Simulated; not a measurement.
Crystal: CuO (Tenorite).

```
CELL_PARAMETERS angstrom
2.34185 -1.71130 0.00000
2.34185 1.71130 0.00000
-0.85003 0.00000 5.05787
ATOMIC_POSITIONS crystal
Cu 0.50000 0.00000 0.50000
Cu 0.00000 0.50000 0.00000
O 0.41840 0.58160 0.75000
O 0.58160 0.41840 0.25000
```

Base run:

| Property | Result |
| --- | --- |
| Program | unnamed code |
| Functional | PBE |
| Potentials or basis | built-in PAW |
| Cutoff | 250 eV |
| Density cutoff | 1000 eV |
| k mesh | 10 × 10 × 5 |
| Occupations | fermi-dirac, width 0.05 eV |
| Spin | no spin polarisation |

Its results: band gap on the k mesh none (metal or under the smearing width); pressure 3.2 GPa; largest force 0.255 eV/Å.

Question: After a change of settings the same cell gave: band gap on the k mesh none (metal or under the smearing width); pressure -9.6 GPa; largest force 0.473 eV/Å. Which change was it?
A. cutoff from 250 eV to 420 eV (not typed: the program's choice for these potentials); hubbard terms from none to Cu d U = 5.3 eV; hubbard projectors from none to ortho-atomic (the default)
B. functional from PBE to LDA; cutoff from 250 eV to 420 eV (not typed: the program's choice for these potentials)
C. functional from PBE to r2SCAN; cutoff from 250 eV to 500 eV (not typed: the program's choice for these potentials); hubbard terms from none to Cu d U = 5.3 eV; hubbard projectors from none to ortho-atomic (the default)

Answer: B.

LDA binds more tightly than PBE, so the same cell stands under less pressure.

Caveats: the run has no spin polarisation; semilocal functionals often make such compounds metallic where correlation or magnetic order opens a gap, which also shifts bond lengths; the pressure holds a Pulay correction of +184.5 GPa for the finite cutoff (some runs); the cutoff lies under the one recommended for these potentials (some runs); the PAW data sets come from PBE, with cores solved anew for the run's functional, which leaves a small shift of forces and pressure (some runs).

Time and hardware: 4 timed runs behind this (inputs of 4 atoms) took 3.3 to 28 s of wall time each, on 2 threads of Arm Neoverse V1. For example: PBE single point, 3.3 s; PBE+U band structure, 11 s; r2SCAN+U band structure, 28 s. Launch command: `dft run input.yaml --threads 2 --pin off --max-ram 5120MiB --backend cpu --events-out ev --progress --plain --runs-dir out`. The times give a sense of scale, and aren't a controlled comparison. The hosts were shared with other jobs. The program was a development build.
